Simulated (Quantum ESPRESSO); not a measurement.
# MnPd (P4/mmm) in Quantum ESPRESSO: a series of runs

Runs on MnPd. Level: LDA. Tasks: single point, equation of state.

All numbers are computed with Quantum ESPRESSO 7.5; they aren't measurements. Logs are shortened: lines on timing, memory, paths and dates and some standing lists are left out, and cuts for length are marked.

## Step 1: The structure

Symmetry: P4/mmm, No. 123, tetragonal system. Conventional cell: a = 2.877 Å, b = 2.877 Å, c = 3.585 Å, α = 90.00°, β = 90.00°, γ = 90.00°. Pd (site symmetry 4/mmm) has 8 Mn at 2.71 Å and 4 Pd at 2.88 Å as nearest neighbours. Around Mn (site symmetry 4/mmm) lie 8 Pd at 2.71 Å and 4 Mn at 2.88 Å.

## Step 2: Single point, LDA, collinear spin, ferromagnetic start, 13.95 Å³/atom

File pw.in:

```
&CONTROL
  calculation = 'scf'
  prefix = 'pwscf'
  outdir = './tmp'
  pseudo_dir = './pseudo'
  tprnfor = .true.
  tstress = .true.
  disk_io = 'nowf'
/
&SYSTEM
  ibrav = 0
  nat = 2
  ntyp = 2
  ecutwfc = 45
  ecutrho = 360
  nbnd = 26
  occupations = 'smearing'
  smearing = 'fd'
  degauss = 0.00367493
  nspin = 2
  starting_magnetization(1) = 0
  starting_magnetization(2) = 0.2667
/
&ELECTRONS
  conv_thr = 4d-10
  electron_maxstep = 120
  mixing_beta = 0.3
/
ATOMIC_SPECIES
Pd   106.4200 pd_lda_v1.4.uspp.F.UPF
Mn    54.9380 mn_lda_v1.5.uspp.F.UPF
CELL_PARAMETERS angstrom
   2.8182692348    0.0000000000    0.0000000000
   0.0000000000    2.8182692348    0.0000000000
   0.0000000000    0.0000000000    3.5118161997
ATOMIC_POSITIONS crystal
Pd     0.5000000000    0.5000000000    0.5000000000
Mn     0.0000000000    0.0000000000    0.0000000000
K_POINTS automatic
9 9 8 0 0 0
```

Potentials or basis: GBRV 1.5 LDA.

Launch:

```console
> OMP_NUM_THREADS=1 mpirun -n 2 pw.x -nk 2 -in pw.in > pw.out
```

pw.out:

```text
This program is part of the open-source Quantum ESPRESSO suite
     for quantum simulation of materials; please cite
[... 6 lines left out ...]
     using ibrav=0 with symmetry is DISCOURAGED, use correct ibrav instead

     K-points division:     npool     =       2
     Subspace diagonalization in iterative solution of the eigenvalue problem:
     a serial algorithm will be used

     G-vector sticks info
     --------------------
     sticks:   dense  smooth     PW     G-vecs:    dense   smooth      PW
     Sum         805     405    137                21693     7665    1393

     Using Slab Decomposition

     bravais-lattice index     =            0
     lattice parameter (alat)  =       5.3258  a.u.
     unit-cell volume          =     188.2319 (a.u.)^3
     number of atoms/cell      =            2
     number of atomic types    =            2
     number of electrons       =        31.00
     number of Kohn-Sham states=           26
     kinetic-energy cutoff     =      45.0000  Ry
     charge density cutoff     =     360.0000  Ry
     scf convergence threshold =      4.0E-10
     mixing beta               =       0.3000
     number of iterations used =            8  plain     mixing
     Exchange-correlation=  SLA  PZ   NOGX NOGC
                           (   1   1   0   0   0   0   0)

     celldm(1)=   5.325757  celldm(2)=   0.000000  celldm(3)=   0.000000
     celldm(4)=   0.000000  celldm(5)=   0.000000  celldm(6)=   0.000000

     crystal axes: (cart. coord. in units of alat)
               a(1) = (   1.000000   0.000000   0.000000 )
               a(2) = (   0.000000   1.000000   0.000000 )
               a(3) = (   0.000000   0.000000   1.246090 )

     reciprocal axes: (cart. coord. in units 2 pi/alat)
               b(1) = (  1.000000  0.000000  0.000000 )
               b(2) = (  0.000000  1.000000  0.000000 )
               b(3) = (  0.000000  0.000000  0.802510 )

     PseudoPot. # 1 for Pd read from file:
     pd_lda_v1.4.uspp.F.UPF
     Pseudo is Ultrasoft + core correction, Zval = 16.0
     Generated by new atomic code, or converted to UPF format
     Using radial grid of  887 points,  6 beta functions with:
                l(1) =   0
                l(2) =   0
                l(3) =   1
                l(4) =   1
                l(5) =   2
                l(6) =   2
     Q(r) pseudized with  8 coefficients,  rinner =    1.130   1.130   1.130
                                                       1.130   1.130

     PseudoPot. # 2 for Mn read from file:
     mn_lda_v1.5.uspp.F.UPF
     Pseudo is Ultrasoft + core correction, Zval = 15.0
     Generated by new atomic code, or converted to UPF format
     Using radial grid of  859 points,  6 beta functions with:
                l(1) =   0
                l(2) =   0
                l(3) =   1
                l(4) =   1
                l(5) =   2
                l(6) =   2
     Q(r) pseudized with  8 coefficients,  rinner =    0.950   0.950   0.950
                                                       0.950   0.950

     atomic species   valence    mass     pseudopotential
     Pd               16.00   106.42000     Pd( 1.00)
     Mn               15.00    54.93800     Mn( 1.00)

     Starting magnetic structure
     atomic species   magnetization
     Pd              0.000
     Mn              0.267

     16 Sym. Ops., with inversion, found

   Cartesian axes

     site n.     atom                  positions (alat units)
         1        Pd     tau(   1) = (   0.5000000   0.5000000   0.6230448  )
         2        Mn     tau(   2) = (   0.0000000   0.0000000   0.0000000  )

     number of k points=    75  Fermi-Dirac smearing, width (Ry)=  0.0037
                       cart. coord. in units 2pi/alat
        k(    1) = (   0.0000000   0.0000000   0.0000000), wk =   0.0015432
        k(    2) = (   0.0000000   0.0000000   0.1003138), wk =   0.0030864
        k(    3) = (   0.0000000   0.0000000   0.2006276), wk =   0.0030864
        k(    4) = (   0.0000000   0.0000000   0.3009414), wk =   0.0030864
        k(    5) = (   0.0000000   0.0000000  -0.4012552), wk =   0.0015432
        k(    6) = (   0.0000000   0.1111111   0.0000000), wk =   0.0061728
[... 67 lines left out ...]
        k(   74) = (   0.4444444   0.4444444   0.3009414), wk =   0.0123457
        k(   75) = (   0.4444444   0.4444444  -0.4012552), wk =   0.0061728

     Dense  grid:    21693 G-vectors     FFT dimensions: (  36,  36,  45)

     Smooth grid:     7665 G-vectors     FFT dimensions: (  24,  24,  30)

     Check: negative core charge=   -0.000011
     Generating pointlists ...
     new r_m :   0.3888 (alat units)  2.0704 (a.u.) for type    1
     new r_m :   0.3888 (alat units)  2.0704 (a.u.) for type    2

     Initial potential from superposition of free atoms

     starting charge      29.9999, renormalised to      31.0000

     negative rho (up, down):  3.694E-02 3.704E-02
     Starting wfcs are   25 randomized atomic wfcs +    1 random wfcs

     Self-consistent Calculation

     iteration #  1     ecut=    45.00 Ry     beta= 0.30
     Davidson diagonalization with overlap
     ethr =  1.00E-02,  avg # of iterations =  4.6

     negative rho (up, down):  3.661E-02 3.673E-02

     total energy              =    -409.00977778 Ry
     estimated scf accuracy    <       4.01237577 Ry

     total magnetization       =     2.51 Bohr mag/cell
     absolute magnetization    =     2.67 Bohr mag/cell

     iteration #  2     ecut=    45.00 Ry     beta= 0.30
     Davidson diagonalization with overlap
     ethr =  1.00E-02,  avg # of iterations =  2.0

     negative rho (up, down):  3.715E-02 3.725E-02

     total energy              =    -409.50549318 Ry
     estimated scf accuracy    <       3.34663148 Ry

     total magnetization       =     2.65 Bohr mag/cell
     absolute magnetization    =     2.68 Bohr mag/cell

     iteration #  3     ecut=    45.00 Ry     beta= 0.30
     Davidson diagonalization with overlap
     ethr =  1.00E-02,  avg # of iterations =  1.0

     negative rho (up, down):  3.734E-02 3.729E-02
[... 100 lines left out ...]
     total magnetization       =     4.19 Bohr mag/cell
     absolute magnetization    =     4.23 Bohr mag/cell

     iteration # 12     ecut=    45.00 Ry     beta= 0.30
     Davidson diagonalization with overlap
     ethr =  8.23E-10,  avg # of iterations =  1.1

     negative rho (up, down):  3.811E-02 3.755E-02

     total energy              =    -409.98092595 Ry
     estimated scf accuracy    <       0.00000002 Ry

     total magnetization       =     4.19 Bohr mag/cell
     absolute magnetization    =     4.23 Bohr mag/cell

     iteration # 13     ecut=    45.00 Ry     beta= 0.30
     Davidson diagonalization with overlap
     ethr =  7.24E-11,  avg # of iterations =  1.3

     negative rho (up, down):  3.811E-02 3.755E-02

     Magnetic moment per site  (integrated on atomic sphere of radius R)
     atom   1 (R=0.389)  charge= 14.2769  magn=  0.3780
     atom   2 (R=0.389)  charge= 13.5343  magn=  3.6696

     End of self-consistent calculation

     Number of k-points >= 100: set verbosity='high' to print the bands.

     the Fermi energy is    17.7620 ev

!    total energy              =    -409.98092596 Ry
     estimated scf accuracy    <          3.1E-10 Ry
     smearing contrib. (-TS)   =      -0.00080855 Ry
     internal energy E=F+TS    =    -409.98011741 Ry

     The total energy is F=E-TS. E is the sum of the following terms:
     one-electron contribution =    -136.80867980 Ry
     hartree contribution      =      89.58632178 Ry
     xc contribution           =     -57.51416472 Ry
     ewald contribution        =    -305.24359466 Ry

     total magnetization       =     4.19 Bohr mag/cell
     absolute magnetization    =     4.23 Bohr mag/cell

     convergence has been achieved in  13 iterations

     negative rho (up, down):  3.811E-02 3.755E-02

     Forces acting on atoms (cartesian axes, Ry/au):

     atom    1 type  1   force =     0.00000000    0.00000000    0.00000000
     atom    2 type  2   force =     0.00000000    0.00000000    0.00000000

     Total force =     0.000000     Total SCF correction =     0.000000

     Computing stress (Cartesian axis) and pressure

     negative rho (up, down):  3.811E-02 3.755E-02
          total   stress  (Ry/bohr**3)                   (kbar)     P=      -22.04
  -0.00008591   0.00000000   0.00000000          -12.64        0.00        0.00
   0.00000000  -0.00008591   0.00000000            0.00      -12.64        0.00
   0.00000000   0.00000000  -0.00027773            0.00        0.00      -40.86

=------------------------------------------------------------------------------=
   JOB DONE.
=------------------------------------------------------------------------------=
```

Wall time 24 s (2 MPI ranks of Intel Xeon Platinum 8488C (Sapphire Rapids), shared host); peak memory 0.24 GiB.

Results:

```yaml
Free_energy: -5578.0747 eV
Pressure: -2.2 GPa
Band_gap_on_the_k_mesh: none (metal or under the smearing width)
Net_moment: 4.19 μB per cell
Absolute_moment: 4.23 μB per cell
Site_moments: Pd +0.38; Mn +3.67 μB
Valence_electrons_inside_the_program's_atomic_spheres: Pd 14.28; Mn 13.53
```

## Step 3: Single point, LDA, collinear spin, ferromagnetic start, 14.24 Å³/atom

Changes to pw.in since step 2:

```diff
@@ -32,5 +32,5 @@
 CELL_PARAMETERS angstrom
-   2.8182692348    0.0000000000    0.0000000000
-   0.0000000000    2.8182692348    0.0000000000
-   0.0000000000    0.0000000000    3.5118161997
+   2.8381168551    0.0000000000    0.0000000000
+   0.0000000000    2.8381168551    0.0000000000
+   0.0000000000    0.0000000000    3.5365481146
 ATOMIC_POSITIONS crystal
```

Potentials or basis: GBRV 1.5 LDA.

Launch:

```console
> OMP_NUM_THREADS=1 mpirun -n 2 pw.x -nk 2 -in pw.in > pw.out
```

Wall time 24 s (2 MPI ranks of Intel Xeon Platinum 8488C (Sapphire Rapids), shared host); peak memory 0.24 GiB.

The run converged. Its results:

```
Free energy                                           : -5578.0622 eV
Pressure                                              : -5.2 GPa
Band gap on the k mesh                                : none (metal or under the smearing width)
Net moment                                            : 4.25 μB per cell
Absolute moment                                       : 4.29 μB per cell
Site moments                                          : Pd +0.38; Mn +3.73 μB
Valence electrons inside the program's atomic spheres : Pd 14.31; Mn 13.54
```

## Step 4: Single point, LDA, collinear spin, ferromagnetic start, 14.54 Å³/atom

Changes to pw.in since step 3:

```diff
@@ -32,5 +32,5 @@
 CELL_PARAMETERS angstrom
-   2.8381168551    0.0000000000    0.0000000000
-   0.0000000000    2.8381168551    0.0000000000
-   0.0000000000    0.0000000000    3.5365481146
+   2.8576906934    0.0000000000    0.0000000000
+   0.0000000000    2.8576906934    0.0000000000
+   0.0000000000    0.0000000000    3.5609388723
 ATOMIC_POSITIONS crystal
```

Launch:

```console
> OMP_NUM_THREADS=1 mpirun -n 2 pw.x -nk 2 -in pw.in > pw.out
```

It took 25 s on 2 MPI ranks of Intel Xeon Platinum 8488C (Sapphire Rapids), shared host; peak memory 0.26 GiB.

Results (log left out):

| Quantity | Value |
| --- | --- |
| Free energy | -5578.0391 eV |
| Pressure | -8.0 GPa |
| Band gap on the k mesh | none (metal or under the smearing width) |
| Net moment | 4.30 μB per cell |
| Absolute moment | 4.34 μB per cell |
| Site moments | Pd +0.37; Mn +3.78 μB |
| Valence electrons inside the program's atomic spheres | Pd 14.35; Mn 13.55 |

## Step 5: Single point, LDA, collinear spin, ferromagnetic start, 14.84 Å³/atom

Changes to pw.in since step 4:

```diff
@@ -32,5 +32,5 @@
 CELL_PARAMETERS angstrom
-   2.8576906934    0.0000000000    0.0000000000
-   0.0000000000    2.8576906934    0.0000000000
-   0.0000000000    0.0000000000    3.5609388723
+   2.8770000000    0.0000000000    0.0000000000
+   0.0000000000    2.8770000000    0.0000000000
+   0.0000000000    0.0000000000    3.5850000000
 ATOMIC_POSITIONS crystal
```

Launch:

```console
> OMP_NUM_THREADS=1 mpirun -n 2 pw.x -nk 2 -in pw.in > pw.out
```

It took 25 s on 2 MPI ranks of Intel Xeon Platinum 8488C (Sapphire Rapids), shared host; peak memory 0.26 GiB.

The run converged. Its results:

- Free energy: -5578.0063 eV
- Pressure: -10.5 GPa
- Band gap on the k mesh: none (metal or under the smearing width)
- Net moment: 4.34 μB per cell
- Absolute moment: 4.38 μB per cell
- Site moments: Pd +0.37; Mn +3.83 μB
- Valence electrons inside the program's atomic spheres: Pd 14.38; Mn 13.56

## Step 6: Single point, LDA, collinear spin, ferromagnetic start, 15.13 Å³/atom

Changes to pw.in since step 5:

```diff
@@ -32,5 +32,5 @@
 CELL_PARAMETERS angstrom
-   2.8770000000    0.0000000000    0.0000000000
-   0.0000000000    2.8770000000    0.0000000000
-   0.0000000000    0.0000000000    3.5850000000
+   2.8960535354    0.0000000000    0.0000000000
+   0.0000000000    2.8960535354    0.0000000000
+   0.0000000000    0.0000000000    3.6087424138
 ATOMIC_POSITIONS crystal
```

Potentials or basis: GBRV 1.5 LDA.

Launch:

```console
> OMP_NUM_THREADS=1 mpirun -n 2 pw.x -nk 2 -in pw.in > pw.out
```

Wall time 25 s (2 MPI ranks of Intel Xeon Platinum 8488C (Sapphire Rapids), shared host); peak memory 0.26 GiB.

The run converged. Its results:

* Free energy: -5577.9648 eV
* Pressure: -12.7 GPa
* Band gap on the k mesh: none (metal or under the smearing width)
* Net moment: 4.37 μB per cell
* Absolute moment: 4.41 μB per cell
* Site moments: Pd +0.36; Mn +3.86 μB
* Valence electrons inside the program's atomic spheres: Pd 14.41; Mn 13.57

## Step 7: Single point, LDA, collinear spin, ferromagnetic start, 15.43 Å³/atom

Changes to pw.in since step 6:

```diff
@@ -32,5 +32,5 @@
 CELL_PARAMETERS angstrom
-   2.8960535354    0.0000000000    0.0000000000
-   0.0000000000    2.8960535354    0.0000000000
-   0.0000000000    0.0000000000    3.6087424138
+   2.9148596048    0.0000000000    0.0000000000
+   0.0000000000    2.9148596048    0.0000000000
+   0.0000000000    0.0000000000    3.6321764627
 ATOMIC_POSITIONS crystal
```

Launch:

```console
> OMP_NUM_THREADS=1 mpirun -n 2 pw.x -nk 2 -in pw.in > pw.out
```

Wall time 25 s (2 MPI ranks of Intel Xeon Platinum 8488C (Sapphire Rapids), shared host); peak memory 0.26 GiB.

The run converged. Its results:

```
Free energy                                           : -5577.9151 eV
Pressure                                              : -14.7 GPa
Band gap on the k mesh                                : none (metal or under the smearing width)
Net moment                                            : 4.39 μB per cell
Absolute moment                                       : 4.44 μB per cell
Site moments                                          : Pd +0.35; Mn +3.90 μB
Valence electrons inside the program's atomic spheres : Pd 14.44; Mn 13.58
```

## Step 8: Single point, LDA, collinear spin, ferromagnetic start, 15.73 Å³/atom

Changes to pw.in since step 7:

```diff
@@ -32,5 +32,5 @@
 CELL_PARAMETERS angstrom
-   2.9148596048    0.0000000000    0.0000000000
-   0.0000000000    2.9148596048    0.0000000000
-   0.0000000000    0.0000000000    3.6321764627
+   2.9334260901    0.0000000000    0.0000000000
+   0.0000000000    2.9334260901    0.0000000000
+   0.0000000000    0.0000000000    3.6553119684
 ATOMIC_POSITIONS crystal
```

Launch:

```console
> OMP_NUM_THREADS=1 mpirun -n 2 pw.x -nk 2 -in pw.in > pw.out
```

It took 25 s on 2 MPI ranks of Intel Xeon Platinum 8488C (Sapphire Rapids), shared host; peak memory 0.26 GiB.

It converged, with:

```
Free energy                                           : -5577.8585 eV
Pressure                                              : -16.5 GPa
Band gap on the k mesh                                : none (metal or under the smearing width)
Net moment                                            : 4.41 μB per cell
Absolute moment                                       : 4.46 μB per cell
Site moments                                          : Pd +0.35; Mn +3.93 μB
Valence electrons inside the program's atomic spheres : Pd 14.47; Mn 13.58
```

## Step 9: Equation of state, LDA, collinear spin, ferromagnetic start

Potentials or basis: GBRV 1.5 LDA.

This step only gathers the single runs of the series.

What came out:

- Equilibrium volume: 13.78 Å³/atom (rough: see the caveat)
- Bulk modulus at fixed shape and positions: 157 GPa (rough)

Energy against volume, from the lowest point:
```tsv
volume (Å³/atom)	energy (meV/atom)
13.947	0.00
14.243	6.23
14.540	17.76
14.837	34.16
15.133	54.95
15.430	79.79
15.727	108.08
```

Caveat: the minimum lies near or beyond the end of the volumes run; the cell was scaled at fixed shape and fractional positions, which overstates the stiffness of a crystal with free parameters, most of all of layers and chains.
